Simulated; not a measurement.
Level of theory: DFT PBE, scalar-relativistic, plane waves, PAW. Settings: cutoff 420 eV, Γ-centred meshes no coarser than 0.19 Å⁻¹ for metals and 0.3 Å⁻¹ for insulators (2π included), Gaussian smearing.

Temperature and zero-point effects are left out. Only the structures computed here compete, so a lower one can exist. For metals, differences of a few meV/atom aren't resolved. No run is spin-polarised.

4 distinct structures were compared, and only named types are asked about.

**Question.** Which is lower for SiRu, the nickel arsenide (Si on Ni sites) or the FeSi (B20) structure, and by how much?

**Answer.** The FeSi (B20) structure, by 277 meV/atom. It takes 13.3 Å³/atom against 14.3.

**Question.** Which is lower for SiRu, the caesium chloride or the nickel arsenide (Si on Ni sites) structure, and by how much?

**Answer.** The caesium chloride structure, by 271 meV/atom. It takes 12.7 Å³/atom against 14.3.

Time and hardware: 7 of the runs behind this (PBE cell relaxation; inputs of 2 to 8 atoms) needed 5.9 to 51 s of wall time each (median 22 s), on 1 to 2 threads of Arm Neoverse N1 or Arm Neoverse V1. The hosts were shared with other jobs. The program was a development build.
